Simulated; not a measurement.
# TaRu: a tetragonal deformation path

An exercise on one series of results from a longer session: the logs are not shown, and one member is left open.

Method: DFT PBE, scalar-relativistic, plane waves, PAW.

### The structure to begin with

The structure is cubic, space group Pm-3m (No. 221). Conventional cell: a = 3.187 Å, b = 3.187 Å, c = 3.187 Å, α = 90.00°, β = 90.00°, γ = 90.00°. Around Ta (site symmetry m-3m) lie 8 Ru at 2.76 Å. Ru (site symmetry m-3m) is surrounded by 8 Ta at 2.76 Å.

Coordinates:

```xyz
2
Lattice="3.1870 0.0000 0.0000 0.0000 3.1870 0.0000 0.0000 0.0000 3.1870" Properties=species:S:1:pos:R:3 pbc="T T T"
Ta    1.5935    1.5935    1.5935
Ru    0.0000    0.0000    0.0000
```

No relaxation comes first: the listed cell is the starting point.

Set-up of the first run:

At fixed volume and fractional coordinates, lengths along (0.000, 0.000, 1.000) are scaled against those across it; ρ is that ratio over its starting value.

File input.yaml:

```yaml
crystal:
  lattice:
    - [3.5774666364, 0.0, 0.0]
    - [0.0, 3.5774666364, 0.0]
    - [0.0, 0.0, 2.529268912]
  atoms:
    - { symbol: Ta, position: [0.5, 0.5, 0.5] }
    - { symbol: Ru, position: [0.0, 0.0, 0.0] }
basis:
  ecutwfc: 420
kpoints:
  mp_grid: { grid: [16, 16, 16] }
hamiltonian:
  xc: pbe
scf:
  occupations: { method: methfessel_paxton, width: 0.02 }
output:
  forces: true
  stress: true
  eigenvalues: true
```

On the command line:

```
dft run input.yaml --threads 1 --pin off --max-ram 2560MiB --backend cpu --events-out ev --progress --plain --runs-dir out
```

Steps of the session up to this table: Point ρ = 0.707; ρ = 1.414; Point ρ = 0.850; ρ = 1.200; Point ρ = 0.780; Point ρ = 1.300; ρ = 0.920; ρ = 1.100; ρ = 0.650; ρ = 1.500; ρ = 0.960; ρ = 1.050.

One table of the session follows, with a row left open; its other results are not shown here.

The scan, with free energies counted from the undisturbed cell:

| ρ | ΔE (meV/atom) | pressure (GPa) |
| --- | --- | --- |
| 0.650 | 877.4 | 18.5 |
| 0.707 | 560.2 | 9.4 |
| 0.780 | 253.8 | 1.9 |
| 0.850 | 62.7 | -1.7 |
| 0.920 | -5.9 | -2.8 |
| 0.960 | ? | ? |
| 1.000 | 0.0 | -3.1 |
| 1.050 | -17.0 | -3.2 |
| 1.100 | -33.8 | -3.1 |
| 1.200 | -9.4 | -2.7 |
| 1.300 | 71.2 | -2.6 |
| 1.414 | 155.4 | -2.9 |
| 1.500 | 226.7 | -2.6 |

Q: Estimate the row for ρ = 0.960 from the others.

Worked estimate for «ΔE (meV/atom)». A straight line through the neighbours (0.920, -5.9) and (1.000, 0.0) gives -5.9 + (0.0 + 5.9) × (0.960 − 0.920) / (1.000 − 0.920) = -3.0; a parabola fitted to 4 rows on both sides gives -9.2.

**Answer.** ΔE (meV/atom): -8.4; pressure (GPa): -3.1. In «ΔE (meV/atom)» the line misses by +5.4 and the parabola by -0.8.

Timing: 12 of the runs behind this (PBE single point; inputs of 2 atoms) took 7.5 to 12 s of wall time each (median 8.3 s), on one thread of Intel Xeon Platinum 8375C (Ice Lake). The hosts were shared with other jobs. The program was a development build.
